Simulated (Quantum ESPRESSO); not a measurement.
# YbS (Fm-3m) in Quantum ESPRESSO: a series of runs

One crystal, YbS, is run at these levels: rev-vdW-DF2; tasks: single point, equation of state.

Program: Quantum ESPRESSO 7.5. These are calculated values, not measurements. Logs are shortened: lines on timing, memory, paths and dates and some standing lists are left out, and cuts for length are marked.

**1. The crystal as given**

Symmetry: Fm-3m, No. 225, cubic system. The conventional cell has a = 5.677 Å, b = 5.677 Å, c = 5.677 Å, α = 90.00°, β = 90.00°, γ = 90.00°. Around Yb (site symmetry m-3m) lie 6 S at 2.84 Å. Around S (site symmetry m-3m) lie 6 Yb at 2.84 Å.

**2. Single point, rev-vdW-DF2, collinear spin, ferromagnetic start, 21.50 Å³/atom**

File pw.in:

```
&CONTROL
  calculation = 'scf'
  prefix = 'pwscf'
  outdir = './tmp'
  pseudo_dir = './pseudo'
  tprnfor = .true.
  tstress = .true.
  disk_io = 'nowf'
/
&SYSTEM
  ibrav = 0
  nat = 2
  ntyp = 2
  ecutwfc = 55
  ecutrho = 440
  nbnd = 25
  input_dft = 'vdw-df2-b86r'
  occupations = 'smearing'
  smearing = 'fd'
  degauss = 0.00367493
  nspin = 2
  starting_magnetization(1) = 0.0417
  starting_magnetization(2) = 0
/
&ELECTRONS
  conv_thr = 4d-10
  electron_maxstep = 120
  mixing_beta = 0.3
/
ATOMIC_SPECIES
Yb   173.0540 Yb.paw.z_24.atompaw.wentzcovitch.v1.2.upf
S     32.0600 s_pbe_v1.4.uspp.F.UPF
CELL_PARAMETERS angstrom
   0.0000000000    2.7805551696    2.7805551696
   2.7805551696    0.0000000000    2.7805551696
   2.7805551696    2.7805551696    0.0000000000
ATOMIC_POSITIONS crystal
Yb     0.5000000000    0.5000000000    0.5000000000
S      0.0000000000    0.0000000000    0.0000000000
K_POINTS automatic
4 4 4 0 0 0
```

Potentials or basis: SSSP 1.3 efficiency PBE.

On the command line:

```bash
$ OMP_NUM_THREADS=1 pw.x -in pw.in > pw.out
```

pw.out:

```text
This program is part of the open-source Quantum ESPRESSO suite
     for quantum simulation of materials; please cite
         "P. Giannozzi et al., J. Phys.:Condens. Matter 21 395502 (2009);
         "P. Giannozzi et al., J. Phys.:Condens. Matter 29 465901 (2017);
         "P. Giannozzi et al., J. Chem. Phys. 152 154105 (2020);
     in publications or presentations arising from this work. More details at

     file Yb.paw.z_24.atompaw.wentzcovitch.v1.2.upf: wavefunction(s)  6S 0P 5D 0D 4F 0F renormalized

     IMPORTANT: XC functional enforced from input :
     Exchange-correlation= VDW-DF2-B86R
                           (   1   4  26   0   2   0   0)
     Any further DFT definition will be discarded
     Please, verify this is what you really want

     Message from routine setup:
     using ibrav=0 with symmetry is DISCOURAGED, use correct ibrav instead

     G-vector sticks info
     --------------------
     sticks:   dense  smooth     PW     G-vecs:    dense   smooth      PW
     Sum        1663     847    253                45143    16049    2637

     Using Slab Decomposition

     bravais-lattice index     =            0
     lattice parameter (alat)  =       7.4310  a.u.
     unit-cell volume          =     290.1490 (a.u.)^3
     number of atoms/cell      =            2
     number of atomic types    =            2
     number of electrons       =        30.00
     number of Kohn-Sham states=           25
     kinetic-energy cutoff     =      55.0000  Ry
     charge density cutoff     =     440.0000  Ry
     scf convergence threshold =      4.0E-10
     mixing beta               =       0.3000
     number of iterations used =            8  plain     mixing
     Exchange-correlation= VDW-DF2-B86R
                           (   1   4  26   0   2   0   0)

     celldm(1)=   7.430968  celldm(2)=   0.000000  celldm(3)=   0.000000
     celldm(4)=   0.000000  celldm(5)=   0.000000  celldm(6)=   0.000000

     crystal axes: (cart. coord. in units of alat)
               a(1) = (   0.000000   0.707107   0.707107 )
               a(2) = (   0.707107   0.000000   0.707107 )
               a(3) = (   0.707107   0.707107   0.000000 )

     reciprocal axes: (cart. coord. in units 2 pi/alat)
               b(1) = ( -0.707107  0.707107  0.707107 )
               b(2) = (  0.707107 -0.707107  0.707107 )
               b(3) = (  0.707107  0.707107 -0.707107 )

     PseudoPot. # 1 for Yb read from file:
     Yb.paw.z_24.atompaw.wentzcovitch.v1.2.upf
     Pseudo is Projector augmented-wave + core cor, Zval = 24.0
     Generated using ATOMPAW code
     Shape of augmentation charge: BESSEL
     Using radial grid of 1117 points,  8 beta functions with:
                l(1) =   0
                l(2) =   0
                l(3) =   1
                l(4) =   1
                l(5) =   2
                l(6) =   2
                l(7) =   3
                l(8) =   3
     Q(r) pseudized with 0 coefficients

[... 87 lines left out ...]

     Starting wfcs are   36 randomized atomic wfcs

     Self-consistent Calculation

     iteration #  1     ecut=    55.00 Ry     beta= 0.30
     Davidson diagonalization with overlap
     ethr =  1.00E-02,  avg # of iterations =  6.8

     total energy              =   -1031.51039935 Ry
     estimated scf accuracy    <       0.35471543 Ry
[... 154 lines left out ...]
     iteration # 17     ecut=    55.00 Ry     beta= 0.30
     Davidson diagonalization with overlap
     ethr =  2.94E-12,  avg # of iterations =  1.7

     Magnetic moment per site  (integrated on atomic sphere of radius R)
     atom   1 (R=0.292)  charge= 21.6562  magn= -0.0000
     atom   2 (R=0.292)  charge=  5.1646  magn=  0.0000

     End of self-consistent calculation

 ------ SPIN UP ------------

          k = 0.0000 0.0000 0.0000 (  1989 PWs)   bands (ev):

   -38.5158 -10.7907 -10.7907 -10.7907  -1.0183  10.4867  10.4867  10.4867
    12.9057  13.0352  13.0352  13.0352  13.3379  13.3379  13.3379  14.6966
    14.7855  14.7855  14.7855  15.7835  15.7835  21.6936  27.3371  27.3371
    27.3371

          k = 0.1768 0.1768-0.1768 (  1997 PWs)   bands (ev):

   -38.5118 -10.9346 -10.8025 -10.8025  -0.4572   8.4618   9.7396   9.7396
    12.8822  12.9660  12.9660  13.0371  13.0507  13.0648  13.0648  15.1162
    15.9863  15.9863  17.4050  17.9295  17.9295  22.8666  24.3781  24.3781
    24.9056
[... 17 lines left out ...]
   -38.5066 -11.0036 -10.8804 -10.8450  -0.0451   7.9403   9.0692   9.5110
    12.8706  12.9452  12.9464  12.9769  12.9918  13.0258  13.0730  14.5249
    17.9916  18.3228  18.4540  18.6403  19.1289  21.3156  22.5961  23.9388
    26.0874

          k = 0.0000-0.3536 0.3536 (  2005 PWs)   bands (ev):

   -38.5079 -10.9882 -10.8865 -10.8145  -0.0360   7.7114   9.2644   9.2840
    12.9043  12.9193  12.9533  12.9898  13.0069  13.0312  13.0350  16.2224
    16.7474  16.9048  17.4942  18.8975  21.4502  22.1422  22.3224  22.8662
    25.1909
[... 10 lines left out ...]
   -38.5053 -10.9396 -10.9396 -10.8908  -0.0530   8.7156   8.9387   8.9387
    12.9135  12.9135  12.9721  12.9721  12.9969  13.0202  13.0531  15.8036
    15.8036  16.8446  18.6451  19.3413  21.9697  21.9813  23.1152  23.1152
    25.0068

 ------ SPIN DOWN ----------

          k = 0.0000 0.0000 0.0000 (  1989 PWs)   bands (ev):

   -38.5158 -10.7907 -10.7907 -10.7907  -1.0183  10.4867  10.4867  10.4867
    12.9057  13.0352  13.0352  13.0352  13.3379  13.3379  13.3379  14.6966
    14.7855  14.7855  14.7855  15.7835  15.7835  21.6936  27.3371  27.3371
    27.3371

          k = 0.1768 0.1768-0.1768 (  1997 PWs)   bands (ev):

   -38.5118 -10.9346 -10.8025 -10.8025  -0.4572   8.4618   9.7396   9.7396
    12.8822  12.9660  12.9660  13.0371  13.0507  13.0647  13.0647  15.1162
    15.9863  15.9863  17.4050  17.9295  17.9295  22.8666  24.3781  24.3781
    24.9056
[... 17 lines left out ...]
   -38.5066 -11.0036 -10.8804 -10.8450  -0.0451   7.9403   9.0692   9.5110
    12.8706  12.9452  12.9464  12.9769  12.9918  13.0258  13.0729  14.5249
    17.9916  18.3228  18.4540  18.6403  19.1289  21.3156  22.5961  23.9388
    26.0874

          k = 0.0000-0.3536 0.3536 (  2005 PWs)   bands (ev):

   -38.5079 -10.9882 -10.8865 -10.8145  -0.0360   7.7114   9.2644   9.2840
    12.9043  12.9192  12.9533  12.9898  13.0068  13.0312  13.0350  16.2224
    16.7474  16.9048  17.4942  18.8975  21.4502  22.1422  22.3224  22.8662
    25.1909
[... 10 lines left out ...]
   -38.5053 -10.9396 -10.9396 -10.8908  -0.0530   8.7156   8.9387   8.9387
    12.9135  12.9135  12.9721  12.9721  12.9969  13.0202  13.0531  15.8036
    15.8036  16.8446  18.6451  19.3413  21.9697  21.9813  23.1152  23.1152
    25.0068

     the Fermi energy is    13.3318 ev

!    total energy              =   -1031.66771927 Ry
     estimated scf accuracy    <          2.3E-10 Ry
     smearing contrib. (-TS)   =      -0.00119418 Ry
     internal energy E=F+TS    =   -1031.66652509 Ry

     The total energy is F=E-TS. E is the sum of the following terms:
     one-electron contribution =    -379.80928965 Ry
     hartree contribution      =     174.47401257 Ry
     xc contribution           =     -47.05825473 Ry
     ewald contribution        =    -296.86801184 Ry
     one-center paw contrib.   =    -482.40498143 Ry

     total magnetization       =    -0.00 Bohr mag/cell
     absolute magnetization    =     0.00 Bohr mag/cell

     convergence has been achieved in  17 iterations

     Forces acting on atoms (cartesian axes, Ry/au):

     atom    1 type  1   force =     0.00000000   -0.00000000   -0.00000000
     atom    2 type  2   force =    -0.00000000    0.00000000    0.00000000

     Total force =     0.000000     Total SCF correction =     0.000000

     Computing stress (Cartesian axis) and pressure

          total   stress  (Ry/bohr**3)                   (kbar)     P=      -16.81
  -0.00011430  -0.00000000   0.00000000          -16.81       -0.00        0.00
  -0.00000000  -0.00011430   0.00000000           -0.00      -16.81        0.00
   0.00000000   0.00000000  -0.00011430            0.00        0.00      -16.81

=------------------------------------------------------------------------------=
   JOB DONE.
=------------------------------------------------------------------------------=
```

Wall time 2.6 min (1 thread of Arm Neoverse V1, shared host); peak memory 0.49 GiB.

Results:

```
Free energy                                           : -14036.5544 eV
Pressure                                              : -1.7 GPa
Band gap on the k mesh                                : none (metal or under the smearing width)
Net moment                                            : 0.00 μB per cell
Absolute moment                                       : 0.00 μB per cell
Valence electrons inside the program's atomic spheres : Yb 21.66; S 5.16
```

Caveat: the k mesh is coarse (spacing up to 0.49 Å⁻¹), so the values aren't converged; the potentials were made for another functional, which shifts forces and pressure; spin-orbit coupling is left out, which moves the levels of the heavy elements; without U or exact exchange the f levels are misplaced, which can close gaps and shift moments and volumes.

**3. Single point, rev-vdW-DF2, collinear spin, ferromagnetic start, 21.96 Å³/atom**

Changes to pw.in since step 2:

```diff
@@ -33,5 +33,5 @@
 CELL_PARAMETERS angstrom
-   0.0000000000    2.7805551696    2.7805551696
-   2.7805551696    0.0000000000    2.7805551696
-   2.7805551696    2.7805551696    0.0000000000
+   0.0000000000    2.8001371892    2.8001371892
+   2.8001371892    0.0000000000    2.8001371892
+   2.8001371892    2.8001371892    0.0000000000
 ATOMIC_POSITIONS crystal
```

Potentials or basis: SSSP 1.3 efficiency PBE.

On the command line:

```bash
$ OMP_NUM_THREADS=1 pw.x -in pw.in > pw.out
```

It took 2.7 min on 1 thread of Arm Neoverse V1, shared host; peak memory 0.49 GiB.

The run converged. Its results:

```
Free energy                                           : -14036.5420 eV
Pressure                                              : -2.9 GPa
Band gap on the k mesh                                : none (metal or under the smearing width)
Net moment                                            : 0.00 μB per cell
Absolute moment                                       : 0.00 μB per cell
Valence electrons inside the program's atomic spheres : Yb 21.68; S 5.19
```

Caveat: the k mesh is coarse (spacing up to 0.49 Å⁻¹), so the values aren't converged; the potentials were made for another functional, which shifts forces and pressure; spin-orbit coupling is left out, which moves the levels of the heavy elements; without U or exact exchange the f levels are misplaced, which can close gaps and shift moments and volumes.

**4. Single point, rev-vdW-DF2, collinear spin, ferromagnetic start, 22.41 Å³/atom**

Changes to pw.in since step 3:

```diff
@@ -33,5 +33,5 @@
 CELL_PARAMETERS angstrom
-   0.0000000000    2.8001371892    2.8001371892
-   2.8001371892    0.0000000000    2.8001371892
-   2.8001371892    2.8001371892    0.0000000000
+   0.0000000000    2.8194490904    2.8194490904
+   2.8194490904    0.0000000000    2.8194490904
+   2.8194490904    2.8194490904    0.0000000000
 ATOMIC_POSITIONS crystal
```

On the command line:

```bash
$ OMP_NUM_THREADS=1 pw.x -in pw.in > pw.out
```

Wall time 2.8 min (1 thread of Arm Neoverse V1, shared host); peak memory 0.51 GiB.

It converged, with:

| Quantity | Value |
| --- | --- |
| Free energy | -14036.5228 eV |
| Pressure | -4.0 GPa |
| Band gap on the k mesh | none (metal or under the smearing width) |
| Net moment | 0.00 μB per cell |
| Absolute moment | 0.00 μB per cell |
| Valence electrons inside the program's atomic spheres | Yb 21.70; S 5.22 |

Caveat: the k mesh is coarse (spacing up to 0.48 Å⁻¹), so the values aren't converged; the potentials were made for another functional, which shifts forces and pressure; spin-orbit coupling is left out, which moves the levels of the heavy elements; without U or exact exchange the f levels are misplaced, which can close gaps and shift moments and volumes.

**5. Single point, rev-vdW-DF2, collinear spin, ferromagnetic start, 22.87 Å³/atom**

Changes to pw.in since step 4:

```diff
@@ -33,5 +33,5 @@
 CELL_PARAMETERS angstrom
-   0.0000000000    2.8194490904    2.8194490904
-   2.8194490904    0.0000000000    2.8194490904
-   2.8194490904    2.8194490904    0.0000000000
+   0.0000000000    2.8385000000    2.8385000000
+   2.8385000000    0.0000000000    2.8385000000
+   2.8385000000    2.8385000000    0.0000000000
 ATOMIC_POSITIONS crystal
```

On the command line:

```bash
$ OMP_NUM_THREADS=1 pw.x -in pw.in > pw.out
```

Run time: 2.9 min. Hardware: 1 thread of Arm Neoverse V1, shared host; peak memory 0.52 GiB.

It converged, with:

```
Free energy                                           : -14036.4973 eV
Pressure                                              : -5.0 GPa
Band gap on the k mesh                                : none (metal or under the smearing width)
Net moment                                            : 0.00 μB per cell
Absolute moment                                       : 0.00 μB per cell
Valence electrons inside the program's atomic spheres : Yb 21.72; S 5.25
```

Caveat: the k mesh is coarse (spacing up to 0.48 Å⁻¹), so the values aren't converged; the potentials were made for another functional, which shifts forces and pressure; spin-orbit coupling is left out, which moves the levels of the heavy elements; without U or exact exchange the f levels are misplaced, which can close gaps and shift moments and volumes.

**6. Single point, rev-vdW-DF2, collinear spin, ferromagnetic start, 23.33 Å³/atom**

Changes to pw.in since step 5:

```diff
@@ -33,5 +33,5 @@
 CELL_PARAMETERS angstrom
-   0.0000000000    2.8385000000    2.8385000000
-   2.8385000000    0.0000000000    2.8385000000
-   2.8385000000    2.8385000000    0.0000000000
+   0.0000000000    2.8572985611    2.8572985611
+   2.8572985611    0.0000000000    2.8572985611
+   2.8572985611    2.8572985611    0.0000000000
 ATOMIC_POSITIONS crystal
```

Potentials or basis: SSSP 1.3 efficiency PBE.

On the command line:

```bash
$ OMP_NUM_THREADS=1 pw.x -in pw.in > pw.out
```

It took 3 min on 1 thread of Arm Neoverse V1, shared host; peak memory 0.53 GiB.

The run converged. Its results:

- Free energy: -14036.4664 eV
- Pressure: -6.0 GPa
- Band gap on the k mesh: none (metal or under the smearing width)
- Net moment: 0.00 μB per cell
- Absolute moment: 0.00 μB per cell
- Valence electrons inside the program's atomic spheres: Yb 21.74; S 5.28

Caveat: the k mesh is coarse (spacing up to 0.48 Å⁻¹), so the values aren't converged; the potentials were made for another functional, which shifts forces and pressure; spin-orbit coupling is left out, which moves the levels of the heavy elements; without U or exact exchange the f levels are misplaced, which can close gaps and shift moments and volumes.

**7. Single point, rev-vdW-DF2, collinear spin, ferromagnetic start, 23.78 Å³/atom**

Changes to pw.in since step 6:

```diff
@@ -33,5 +33,5 @@
 CELL_PARAMETERS angstrom
-   0.0000000000    2.8572985611    2.8572985611
-   2.8572985611    0.0000000000    2.8572985611
-   2.8572985611    2.8572985611    0.0000000000
+   0.0000000000    2.8758529677    2.8758529677
+   2.8758529677    0.0000000000    2.8758529677
+   2.8758529677    2.8758529677    0.0000000000
 ATOMIC_POSITIONS crystal
```

On the command line:

```bash
$ OMP_NUM_THREADS=1 pw.x -in pw.in > pw.out
```

It took 3 min on 1 thread of Arm Neoverse V1, shared host; peak memory 0.54 GiB.

The run converged. Its results:

```yaml
Free_energy: -14036.4306 eV
Pressure: -6.7 GPa
Band_gap_on_the_k_mesh: none (metal or under the smearing width)
Net_moment: 0.00 μB per cell
Absolute_moment: 0.00 μB per cell
Valence_electrons_inside_the_program's_atomic_spheres: Yb 21.76; S 5.31
```

Caveat: the k mesh is coarse (spacing up to 0.47 Å⁻¹), so the values aren't converged; the potentials were made for another functional, which shifts forces and pressure; spin-orbit coupling is left out, which moves the levels of the heavy elements; without U or exact exchange the f levels are misplaced, which can close gaps and shift moments and volumes.

**8. Single point, rev-vdW-DF2, collinear spin, ferromagnetic start, 24.24 Å³/atom**

Changes to pw.in since step 7:

```diff
@@ -33,5 +33,5 @@
 CELL_PARAMETERS angstrom
-   0.0000000000    2.8758529677    2.8758529677
-   2.8758529677    0.0000000000    2.8758529677
-   2.8758529677    2.8758529677    0.0000000000
+   0.0000000000    2.8941709964    2.8941709964
+   2.8941709964    0.0000000000    2.8941709964
+   2.8941709964    2.8941709964    0.0000000000
 ATOMIC_POSITIONS crystal
```

On the command line:

```bash
$ OMP_NUM_THREADS=1 pw.x -in pw.in > pw.out
```

Run time: 3 min. Hardware: 1 thread of Arm Neoverse V1, shared host; peak memory 0.55 GiB.

Results (log left out):

```yaml
Free_energy: -14036.3905 eV
Pressure: -7.5 GPa
Band_gap_on_the_k_mesh: none (metal or under the smearing width)
Net_moment: 0.00 μB per cell
Absolute_moment: 0.00 μB per cell
Valence_electrons_inside_the_program's_atomic_spheres: Yb 21.78; S 5.33
```

Caveat: the k mesh is coarse (spacing up to 0.47 Å⁻¹), so the values aren't converged; the potentials were made for another functional, which shifts forces and pressure; spin-orbit coupling is left out, which moves the levels of the heavy elements; without U or exact exchange the f levels are misplaced, which can close gaps and shift moments and volumes.

**9. Equation of state, rev-vdW-DF2, collinear spin, ferromagnetic start**

Potentials or basis: SSSP 1.3 efficiency PBE.

This step only gathers the single runs of the series.

Results:

| Item | Value |
| --- | --- |
| Equilibrium volume | 21.02 Å³/atom (rough: see the caveat) |
| Bulk modulus | 71 GPa (rough) |

Energy against volume, from the lowest point:
| volume (Å³/atom) | energy (meV/atom) |
| --- | --- |
| 21.498 | 0.00 |
| 21.955 | 6.20 |
| 22.413 | 15.79 |
| 22.870 | 28.52 |
| 23.327 | 44.00 |
| 23.785 | 61.89 |
| 24.242 | 81.93 |

Caveat: the k mesh is coarse (spacing up to 0.48 Å⁻¹), so the values aren't converged; the potentials were made for another functional, which shifts forces and pressure; the minimum lies near or beyond the end of the volumes run; spin-orbit coupling is left out, which moves the levels of the heavy elements; without U or exact exchange the f levels are misplaced, which can close gaps and shift moments and volumes. The state reached can hang on the start; a lower one may exist.
